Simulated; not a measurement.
# MoC: how the free axis answers a strain

MoC, P-6m2, a = 2.892 Å, c = 2.805 Å. The structure is a Materials Project entry; whether it is the stable form wasn't checked. The program: PBEsol, PAW, 420 eV, Γ-centred 18×18×14 mesh on 2 atoms, Gaussian smearing 0.10 eV; no spin polarisation. Series: uniaxial strain along c, with a, b and atoms relaxed; x is the strain in per cent. y is the change of a in per cent of 2.892 Å.

| x (%) | y (%) |
| --- | --- |
| -4.5 | 1.00 |
| -3.0 | ? |
| -1.5 | 0.31 |
| 0.0 | 0.00 |
| 1.5 | -0.31 |
| 3.0 | -0.60 |
| 4.5 | -0.87 |

Fit y = c1 x + c2 x² to the other rows, say what c1 measures, and predict the missing y.

Least squares on the rows shown. y = −0.2080 x + 0.003124 x². So −c1 = 0.208 is Poisson's ratio for this pair of axes. At x = -3.0 the fit asked for gives 0.65 %. The run gave 0.64 %, so the fit is 0.01 % too high, within twice the rms miss on the fitted rows (0.005 %).

Wall time of the runs with 2 atoms in the input, where recorded: PBEsol single point, 6.6 s; PBEsol cell relaxation (6 runs), 1.7 to 1.8 min each. They ran on one thread (processor not recorded). The times give a sense of scale, and aren't a controlled comparison. The program was a development build.
